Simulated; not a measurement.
The cell is BaMg₂P₂ (P-3m1) from a database of computed structures; cell and atoms were relaxed with r2SCAN. The symmetry is P-3m1 (No. 164, trigonal); a = 4.368 Å, c = 7.606 Å in the conventional setting, 25.13 Å³ an atom. Ba has 6 P at 3.29 Å; Mg has 4 P at 2.62–2.63 Å; P has 4 Mg at 2.62–2.63 Å and 3 Ba at 3.29 Å.

```cif
data_structure
_symmetry_space_group_name_H-M 'P 1'
_symmetry_Int_Tables_number 1
_cell_length_a 4.3678
_cell_length_b 4.3678
_cell_length_c 7.6063
_cell_angle_alpha 90.000
_cell_angle_beta 90.000
_cell_angle_gamma 120.000
_cell_volume 125.67
loop_
_atom_site_label
_atom_site_type_symbol
_atom_site_fract_x
_atom_site_fract_y
_atom_site_fract_z
_atom_site_occupancy
Ba1 Ba 0.00000 0.00000 0.00000 1
Mg1 Mg 0.66667 0.33333 0.37761 1
Mg2 Mg 0.33333 0.66667 0.62239 1
P1 P 0.66667 0.33333 0.72256 1
P2 P 0.33333 0.66667 0.27744 1
```

The questions ask for values computed with a PAW code on this geometry. Calculated for a static, non-magnetic cell.

Problem. What gap does PBE give, and where are the band edges?

Solution. PBE gives an indirect gap of 1.17 eV, from Γ to M; the least direct gap is 1.78 eV at L–M (0.10 of the way from L).

Problem. What does DDH-PBE0 give for the gap (6×6×2 mesh)?

Solution. DDH-PBE0 gives an indirect gap of 1.77 eV, from Γ to M; the least direct gap is 2.44 eV at L–M (0.10 of the way from L). The share of exact exchange is 0.121. The gap differs by +0.60 eV from PBE's.

Problem. Estimate the gap with PBE0 on 6×6×2.

Solution. With PBE0 the valence top lies at Γ and the conduction bottom at M, 2.44 eV higher; the smallest vertical gap, at L–M (0.10 of the way from L), is 3.17 eV. The gap differs by +1.27 eV from PBE's.

Problem. Roughly how does the cost of the LDA run (12×12×4) compare with r2SCAN's (12×12×4)?

Solution. About 0.4 times as much (15 core-seconds against 40 core-seconds, on 4 threads of Arm Neoverse V2, with other jobs on the host).

Problem. What are ε∞ and the Born charges with r2SCAN?

Solution. ε∞: 7.13 along x and y, 7.40 along z. Born charges, averaged over directions: Ba +2.68, Mg +1.74, P -3.08 e.

Problem. Relaxed again with PBEsol, is the cell stable at the zone centre, and where do its optical modes lie?

Solution. The zone-centre optical frequencies run from 105 to 301 cm⁻¹, none imaginary (the rest of the zone wasn't tested). With the long-range field the highest mode reaches 355 cm⁻¹. The program warns that the force constants, and all that is formed from them, aren't settled on this k mesh.

Spin-orbit coupling is left out.

The meshes of the hybrids are coarse, so their gaps aren't converged to the digits shown.

Run but not listed, since they were read on a mesh alone, on too coarse a mesh, or into states of the vacuum: LC-ωPBE.
